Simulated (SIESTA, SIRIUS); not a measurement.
This is a calculation of BiO for SIRIUS 7.12.0. The cell comes from a database or a generator and needn't be the stable form of this composition.

File sirius.json:

```json
{
  "control": {
    "processing_unit": "cpu",
    "verbosity": 2,
    "num_bands_to_print": 18,
    "print_forces": true,
    "print_stress": true
  },
  "parameters": {
    "electronic_structure_method": "pseudopotential",
    "xc_functionals": ["XC_GGA_X_PBE_SOL", "XC_GGA_C_PBE_SOL"],
    "gk_cutoff": 9.2,
    "pw_cutoff": 18.4,
    "ngridk": [8, 8, 8],
    "shiftk": [0, 0, 0],
    "smearing": "fermi_dirac",
    "smearing_width": 0.0018374661,
    "num_bands": 18,
    "num_mag_dims": 0,
    "num_dft_iter": 100,
    "energy_tol": 1e-08,
    "density_tol": 1e-06
  },
  "iterative_solver": {
    "type": "davidson",
    "min_tolerance": 1e-10
  },
  "mixer": {
    "type": "anderson",
    "beta": 0.7,
    "max_history": 8
  },
  "settings": {
    "tol_ne": 1e-10,
    "pseudo_grid_cutoff": 6.5
  },
  "unit_cell": {
    "lattice_vectors": [
      [0.514970560418, 0.297318391687, 0.803994462585],
      [-0.514970560418, 0.297318391687, 0.803994462585],
      [0.0, -0.594636783375, 0.803994462585]
    ],
    "lattice_vectors_scale": 7.3387894634,
    "atom_coordinate_units": "lattice",
    "atom_types": ["Bi", "O"],
    "atom_files": {
      "Bi": "Bi.json",
      "O": "O.json"
    },
    "atoms": {
      "Bi": [
        [0.007272, 0.007272, 0.007272]
      ],
      "O": [
        [0.267728, 0.267728, 0.267728]
      ]
    }
  }
}
```

Potentials or basis: PseudoDojo 0.4.1 PBEsol standard (scalar relativistic).

Command:

```bash
$ upf_to_json Bi.upf
$ upf_to_json O.upf
$ OMP_NUM_THREADS=1 sirius.scf --input=sirius.json --output=out.json --task=0
```

Translate it to SIESTA 5.4.2. Potentials or basis there: files PseudoDojo sr-pbesol-0.4.1-standard, DZP (energy shift 0.003 Ry; two zetas on semicore shells).

As run (cutoffs and basis follow the program's own potentials, and thresholds, step limits or extra output files can differ):

BiO.fdf

```
SystemName                      BiO
SystemLabel                     BiO
NumberOfSpecies                 2
NumberOfAtoms                   2
%block ChemicalSpeciesLabel
  1  83 Bi
  2   8 O
%endblock ChemicalSpeciesLabel

LatticeConstant                 1.0 Ang
%block LatticeVectors
     1.9998985427     1.1546419620     3.1223286876
    -1.9998985427     1.1546419620     3.1223286876
     0.0000000000    -2.3092839240     3.1223286876
%endblock LatticeVectors
AtomicCoordinatesFormat         Fractional
%block AtomicCoordinatesAndAtomicSpecies
     0.0072720000     0.0072720000     0.0072720000  1  Bi
     0.2677280000     0.2677280000     0.2677280000  2  O
%endblock AtomicCoordinatesAndAtomicSpecies

%block kgrid.MonkhorstPack
    8   0   0  0.0
    0   8   0  0.0
    0   0   8  0.0
%endblock kgrid.MonkhorstPack
XC.Functional                   GGA
XC.Authors                      PBEsol
PAO.BasisSize                   DZP
PAO.EnergyShift                 0.003 Ry
Mesh.Cutoff                     800 Ry
OccupationFunction              FD
ElectronicTemperature           0.05 eV
MaxSCFIterations                120
SCF.MustConverge                false
SCF.Mixer.Method                Pulay
SCF.Mixer.Weight                0.25
SCF.Mixer.History               8
SCF.DM.Tolerance                5.0e-05
SCF.H.Tolerance                 1.0e-03 eV
WriteForces                     true
Charge.Mulliken                 end
Charge.Hirshfeld                end
Charge.Voronoi                  end
SaveRho                         true
SaveElectrostaticPotential      true
%block PAO.Basis
  Bi 4
  n=6 0 2
    5.772 0.000
  n=6 1 2
    8.065 0.000
  n=5 2 2
    3.889 0.000
  n=6 2 1
    8.065
%endblock PAO.Basis
```

Potentials or basis: PseudoDojo 0.4 standard (PBEsol files), converted to PSML, two zetas on semicore shells, DZP (energy shift 0.003 Ry; two zetas on semicore shells).

Command:

```bash
$ siesta BiO.fdf > BiO.out 2>&1
```

Both were run:

|  | SIRIUS | SIESTA |
| --- | --- | --- |
| Pressure | -2.6 GPa | -0.6 GPa |

Pressure is positive in compression.

Wall-clock times with 2 atoms in the input: PBEsol single point in SIESTA, 38 s on one thread of Intel Xeon Platinum 8488C (Sapphire Rapids). The times give a sense of scale. The hosts were shared with other jobs, which can slow a run.
